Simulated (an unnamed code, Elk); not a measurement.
# MgSe at several volumes, all electrons

```
Mg Se
1.0
     4.22147    0.00000    0.00000
    -2.11073    3.65590    0.00000
     0.00000    0.00000    6.81672
Mg Se
2 2
Direct
  0.66667 0.33333 0.49831
  0.33333 0.66667 0.99831
  0.66667 0.33333 0.87669
  0.33333 0.66667 0.37669
```

Atoms are numbered in the order listed.

Structure from Materials Project entry mp-1018040 (possibly hypothetical), not relaxed further.

All numbers below come from DFT, PBE, all-electron APW+lo, Dirac cores, scalar-relativistic bands in Elk 11.2.3 with local patches.

The runs use a Γ-centred 8×8×4 k mesh, Fermi–Dirac smearing of 0.0272 eV, R·Kmax = 8 on the mean sphere radius, lmax = 10, no spin polarisation; local orbitals for empty d or f shells were added to the species files; the unnamed code's LAPW agrees with Elk's plain run of this crystal within 0.15 eV in the gap (where the two part, Elk's levels and gaps are left out).

Sphere radii are held at Mg 2.14, Se 2.33 bohr in all runs.

```tsv
run	gap on the k mesh (eV)	sphere charge Mg1 (e)	Vzz Mg1 (10²¹ V/m²)	sphere charge Se3 (e)	Vzz Se3 (10²¹ V/m²)
V/V(cell) = 0.94	?	10.461	0.09	32.464	-0.04
V/V(cell) = 0.96	?	10.447	0.09	32.450	-0.06
V/V(cell) = 0.98	?	10.435	0.09	32.436	-0.07
V/V(cell) = 0.99	2.71	10.429	0.09	32.429	-0.08
V/V(cell) = 1	2.67	10.423	0.09	32.423	-0.09
V/V(cell) = 1.01	2.62	10.417	0.09	32.416	-0.10
V/V(cell) = 1.02	2.58	10.412	0.09	32.410	-0.11
V/V(cell) = 1.04	2.50	10.401	0.08	32.398	-0.12
V/V(cell) = 1.06	2.42	10.391	0.08	32.386	-0.13
```

Q: What belongs in the row "V/V(cell) = 0.96", column "gap on the k mesh (eV)"?

A: 2.85.

Q: What belongs in the row "V/V(cell) = 0.98", column "gap on the k mesh (eV)"?

A: 2.76.

Q: What belongs in the row "V/V(cell) = 0.94", column "gap on the k mesh (eV)"?

A: 2.94.

Wall-clock times with 4 atoms in the input: unnamed code, 73 s, on one thread. Time covers all that its run computed. The hosts were shared, so the times are rough. The unnamed code was a development build.
